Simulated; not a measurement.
Runs of the program on Ti. It takes space group Im-3m (No. 229, cubic). The conventional cell has a = 3.282 Å, b = 3.282 Å, c = 3.282 Å, α = 90.00°, β = 90.00°, γ = 90.00°. Around Ti (site symmetry m-3m) lie 8 Ti at 2.84 Å. This isn't the form of Ti at room conditions, which is hcp.

| task | level | potentials or basis | spin | U | fixed moment (μB) | cell | k mesh | cutoff (eV) | smearing | start of the occupations | double counting | hubbard projectors | phonon path | sphere radius (all atoms) | basis error allowed | other keys | gap on the mesh (eV) | pressure (GPa) | moment (μB) |
| --- | --- | --- | --- | --- | --- | --- | --- | --- | --- | --- | --- | --- | --- | --- | --- | --- | --- | --- | --- |
| density of states | revPBE-LDA | all-electron LAPW, scalar-relativistic | collinear, ferromagnetic start | - | - | volume scaled by 0.88 | 11 × 11 × 11 | 268 | tetrahedron | - | - | - | - | - | 0.0005 eV/atom | - | none | 21.0 | 0.00 |
| projected density of states | PBE+D3(BJ)+ATM+U | all-electron LAPW, scalar-relativistic | collinear, random start | Ti d U = 6 eV | - | as given | 11 × 11 × 11 | 227 | tetrahedron | random | fll | ortho-atomic | - | - | 0.001 eV/atom | - | - | 34.8 | 2.63 |
| band structure | PBEsol-PBE | all-electron LAPW, scalar-relativistic | collinear, random start | - | 1.0 | cell strained at random at fixed volume | 11 × 11 × 11 | 238 | tetrahedron | - | - | - | - | - | 0.001 eV/atom | - | - | -4.5 | - |
| projected density of states | PBE-PBEsol | all-electron LAPW, relativistic spinors | SOC, no magnetisation | - | - | as given | 8 × 8 × 8 | 230 | fermi-dirac 0.05 eV | - | - | - | - | - | 0.001 eV/atom | - | - | (b) | - |
| single point | RPBE+U | all-electron LAPW, scalar-relativistic | collinear, random start | Ti d U = 4 eV | - | as given | 11 × 11 × 11 | 260 | tetrahedron | low_spin | fll | ortho-atomic | - | 1.379 Å | 0.0005 eV/atom | hamiltonian.pseudopotentials.lapw.muffin_tin_radii = 1.379 | none | 19.8 | 2.05 |
| density of states | RPBE-LYP | all-electron LAPW, scalar-relativistic | off | - | - | as given | 11 × 11 × 11 | 414 | fermi-dirac 0.025 eV | - | - | - | - | 0.995 Å | 0.002 eV/atom | hamiltonian.pseudopotentials.lapw.muffin_tin_radii = 0.995 | none | (a) | - |

Problem. Fill in the values left out.

Solution. (a) 2.8; (b) -2.6.

Caveats: with tetrahedron occupations forces and stress needn't match the slope of the energy (some runs); the program warned that the printed levels may be off, so bands, gaps and densities of states are rough (some runs); the typed start of the occupations wasn't kept (some runs); U is the effective U less J, on atomic orbitals that reach past the spheres (some runs); the U is typed as a test and isn't derived for this compound (some runs); the starting moments weren't kept (some runs); the pressure on the cell as given is tens of GPa (some runs).

A gap of «none» marks a metal or a gap under the smearing width.

The runs don't all hold the same shells in valence.

Cost: 6 timed runs behind this took 2.8 s to 2.7 min of wall time each (median 24 s), on one thread of Intel Xeon Platinum 8488C (Sapphire Rapids) or Intel Xeon Platinum 8559C (Emerald Rapids). Of these: RPBE+U single point, 37 s; PBEsol-PBE band structure, 42 s. Launch command: `dft run input.yaml --threads 1 --pin off --max-ram 2560MiB --backend cpu --events-out ev --progress --plain --runs-dir out`. The times give a sense of scale, and aren't a controlled comparison. The hosts were shared, and the program was a development build.
